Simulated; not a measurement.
**BAs (F-43m): a single-point run**

Wanted: a converged single-point run for BAs (F-43m), and a check of what comes out. The structure is shown as the input types it.

Program: an electronic-structure code. Level of theory: DFT PBE, scalar-relativistic, plane waves, PAW. These are calculated values, not measurements.

2 further runs of the same task are left out: 1 that didn't finish, 1 set aside as unsound or not needed. Runs told in other sessions of the task aren't counted.

**1. The structure to begin with**

It takes space group F-43m (No. 216, cubic). Conventional cell: a = 4.808 Å, b = 4.808 Å, c = 4.808 Å, α = 90.00°, β = 90.00°, γ = 90.00°. B (site symmetry -43m) has 4 As at 2.08 Å in its first shell of neighbours. As (site symmetry -43m) is surrounded by 4 B at 2.08 Å.

As a file:

```xyz
2
Lattice="0.0000 2.4038 2.4038 2.4038 0.0000 2.4038 2.4038 2.4038 0.0000" Properties=species:S:1:pos:R:3 pbc="T T T"
B     0.0000    0.0000    0.0000
As    3.6056    3.6056    3.6056
```

**2. The run**

The input, input.yaml:

```yaml
crystal:
  lattice:
    - [0.0, 2.4037551284, 2.4037551284]
    - [2.4037551284, 0.0, 2.4037551284]
    - [2.4037551284, 2.4037551284, 0.0]
  atoms:
    - { symbol: B, position: [0.0, 0.0, 0.0] }
    - { symbol: As, position: [0.75, 0.75, 0.75] }
basis:
  ecutwfc: 420
  ecutrho_ratio: 2
kpoints:
  mp_grid: { grid: [12, 12, 12] }
hamiltonian:
  xc: pbe
scf:
  occupations: { method: gaussian, width: 0.05 }
  max_iter: 60
output:
  forces: true
  stress: true
```

Launch:

```bash
$ dft run input.yaml --threads 4 --pin off --max-ram 7168MiB --backend cpu --events-out ev --progress --plain --runs-dir out
```

What happens when this is run?

The run converged and reported no error, with warnings (cutoff below recommended). Its log warns: «basis.ecutrho_ratio = 2 (ecutrho = 840 eV) is below the records' recommended 1680 eV»

The suspect setting: basis.ecutrho_ratio is 2. The risk: density grid too coarse. The run converged, but that does not make its result sound.

Run again and compare: set basis.ecutrho_ratio to 4.

Of two timed runs behind this (inputs of 2 atoms), the shorter took 0.73 s of wall time and the longer 0.74 s, on 4 threads of Arm Neoverse V2. Of these: PBE single point, 0.74 s. The hosts were shared with other jobs. The program was a development build.
